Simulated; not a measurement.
A run of the program:

input.yaml

```yaml
crystal:
  lattice:
    - [3.4882679803, 0.0, 0.0]
    - [-1.7441339901, 3.0209286861, 0.0]
    - [0.0, 0.0, 6.18189375]
  atoms:
    - { symbol: Se, position: [0.6666666667, 0.3333333333, 0.24321068] }
    - { symbol: Ti, position: [0.3333333333, 0.6666666667, 0.9859768] }
    - { symbol: S, position: [0.0, 0.0, 0.77081351] }
hamiltonian:
  xc: pbesol
  pseudopotentials: { kind: paw }
  dispersion: d3bj
kpoints:
  mp_grid: { grid: [9, 9, 5] }
scf:
  occupations: { method: fermi_dirac, width: 0.05 }
output:
  forces: true
  stress: true
  eigenvalues: true
  write_density: true
  write_potential: true
  elf: true
  volumetric_format: npy
relax:
  f_tol: 0.01
  max_steps: 40
  cell: { stress_tol: 0.05 }
```

Potentials or basis: built-in PAW.

The run is started by

```bash
$ dft run input.yaml --threads 2 --pin off --max-ram 5632MiB --backend cpu --events-out ev --progress --plain --runs-dir out
```

Hardware: 2 threads of Intel(R) Xeon(R) Processor @ 2.50GHz (Skylake/Cascade Lake), on a shared host.

**Question.** Estimate the wall time of this run.

**Answer.** It took 69 s on 2 threads of Intel(R) Xeon(R) Processor @ 2.50GHz (Skylake/Cascade Lake), with other jobs on the host, peak memory 0.47 GiB. Counts: scf iterations 55, plane waves 1099, k points 50, bands 21, ion steps 8.
